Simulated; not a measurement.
# CdAu3 under changes of volume

One of the cells (18.112 Å³/atom); the others are scaled copies at fixed shape and fractional positions:

```
Au Cd
1.0
    -2.09973    2.09973    4.10806
     2.09973   -2.09973    4.10806
     2.09973    2.09973   -4.10806
Au Cd
3 1
Direct
  0.50000 0.50000 0.00000
  0.25000 0.75000 0.50000
  0.75000 0.25000 0.50000
  0.00000 0.00000 0.00000
```

The cell comes from a database or a generator and needn't be the stable form of this composition.

* Program: an electronic-structure code
* Functional: PBE
* Potentials or basis: built-in PAW
* Cutoff: 420 eV (not typed: the program's choice for these potentials)
* k mesh: 9 × 9 × 9
* Occupations: fermi-dirac, width 0.05 eV
* Spin: no spin polarisation

```csv
volume (Å³/atom),energy over the lowest point (meV/atom),pressure (GPa)
17.025,55.35,12.9
17.387,30.55,9.1
17.750,?,?
18.112,3.81,3.0
18.474,0.00,0.5
18.836,1.51,-1.7
19.199,7.64,-3.6
```

Question: What does the run at 17.750 Å³/atom give?

Answer: Energy over the lowest point 13.70 meV/atom; pressure 5.9 GPa.

Worked out: A Birch-Murnaghan fit of order 3 (a polynomial in V^(-2/3)) to the other rows has its minimum at 18.55 Å³/atom with B0 = V·E''(V) = 117 GPa and B' = 6.0 at fixed shape and positions, which overstates the stiffness. It gives 13.67 meV/atom at 17.750 Å³/atom, against the run's 13.70, and -dE/dV = 5.8 GPa, against 5.9.

Energies are extrapolated to zero smearing.

Cost: 7 timed runs behind this (PBE single point; inputs of 4 atoms) took 4.2 to 6.5 s of wall time each (median 6.1 s), on 2 threads of Intel Xeon at 2.6 GHz (Ice Lake). Launch command: `dft run input.yaml --threads 2 --pin off --max-ram 5120MiB --backend cpu --events-out ev --progress --plain --runs-dir out`. The hosts were shared with other jobs. The program was a development build.
